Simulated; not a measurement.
Relaxed bulk TiCl3:

```
Ti Cl
1.0
     6.21106    0.00000    0.00000
    -3.10553    5.37893    0.00000
     0.00000    0.00000    5.65130
Ti Cl
2 6
Direct
  0.00000 0.00000 0.00000
  0.00000 0.00000 0.50000
  0.31275 0.00000 0.25000
  0.31275 0.31275 0.75000
  0.00000 0.31275 0.25000
  0.68725 0.00000 0.75000
  0.68725 0.68725 0.25000
  0.00000 0.68725 0.75000
```

Miller indices refer to the conventional cell of P6_3/mcm (No. 193), a = 6.211 Å, b = 6.211 Å, c = 5.651 Å, α = 90.00°, β = 90.00°, γ = 120.00°.

Consider the (100) slab of 9 planes, 14.1 Å thick with 15 Å of vacuum as cut; outer planes Cl (top) and Cl (bottom), all atoms relaxed.

The calculation used DFT PBE+D3(BJ), scalar-relativistic, plane waves, PAW. Settings: cutoff 420 eV, Γ-centred mesh 6×6×1 on the computed 24-atom cell, Gaussian smearing of 0.10 eV; collinear spin. The cell repeats along c with a dipole correction in the vacuum.

(1) Estimate the surface energy (mean of both faces).

(2) Give the work function.

(3) Predict the sequence of site moments over 0.05 μB in size, bottom to top.

(4) The top two planes lie 1.682 Å apart in the bulk. How does relaxation change this?

Answers

(1) 0.12 J/m².

(2) 4.87 eV.

(3) Ti 0.13, Ti 0.13, Ti 0.13, Ti 0.13, Ti 0.13, Ti 0.13 μB.

(4) The spacing becomes 1.684 Å (+0.1 %).

Time and hardware: 4 of the runs behind this (inputs of 8 to 24 atoms) took 35 s to 6.3 min of wall time each, on 2 threads of AMD EPYC (Zen 3) or Intel Xeon 6975P-C (Granite Rapids). The hosts were shared, and the program was a development build.
